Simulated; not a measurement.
LaSi$_{2}$Ir$_{2}$: pressure against volume

A database entry relaxed whole under r2SCAN (I4/mmm):

```yaml
crystal:
  lattice:
    - [-2.06290, 2.06290, 5.18474]
    - [2.06290, -2.06290, 5.18474]
    - [2.06290, 2.06290, -5.18474]
  atoms:
    - { symbol: La, position: [0.00000, 0.00000, 0.00000] }
    - { symbol: Si, position: [0.37069, 0.37069, 0.00000] }
    - { symbol: Si, position: [0.62931, 0.62931, 0.00000] }
    - { symbol: Ir, position: [0.75000, 0.25000, 0.50000] }
    - { symbol: Ir, position: [0.25000, 0.75000, 0.50000] }
```

The cell was scaled uniformly, its shape held, and the atoms relaxed at each volume with plane-wave PAW DFT (r2SCAN, 500 eV, 11×11×11 Γ-centred mesh, fermi-dirac occupations of width 0.100 eV; no spin, no spin-orbit coupling). One row is withheld.

```tsv
volume (Å³/atom)	energy over the lowest (meV/atom)	pressure (GPa)
16.592	36.5	11.55
16.945	15.7	7.26
17.298	3.9	3.44
17.651	0.0	0.01
18.004	3.3	-3.01
18.357	?	?
18.710	28.1	-8.05
```

Fit the pressures of the other rows to the third-order Birch-Murnaghan form.

With f = [(V₀/V)^(2/3) − 1]/2 and P = 3B₀f(1 + 2f)^(5/2)[1 + 3(B₀′ − 4)f/2], least squares gives V₀ = 17.65 Å³ an atom, B₀ = 160 GPa and B₀′ = 4.9; the rows miss the fit by 0.01 GPa. The slope of the energies differs from these pressures by 0.08 GPa, since they are taken to zero smearing while pressures follow the free energy.

What does the withheld row hold?

The fit gives -5.68 GPa at 18.357 Å³; the run gave -5.69 GPa and 12.9 meV an atom.

Caveats: the shape of the cell was held, so B₀ is an upper bound where the axes differ in stiffness; 0 K, fixed nuclei; the symmetry was kept, and this need not be the phase that is stable at 0 K; one mesh for all volumes; pressure is positive in compression.

Time and hardware: 8 timed runs behind this (inputs of 5 atoms) needed 57 to 94 s of wall time each (median 80 s), on 2 threads of Arm Neoverse V2. Launch command: `dft run input.yaml --threads 2 --pin off --max-ram 5632MiB --backend cpu --events-out ev --progress --plain --runs-dir out`. The hosts were shared, and the program was a development build.
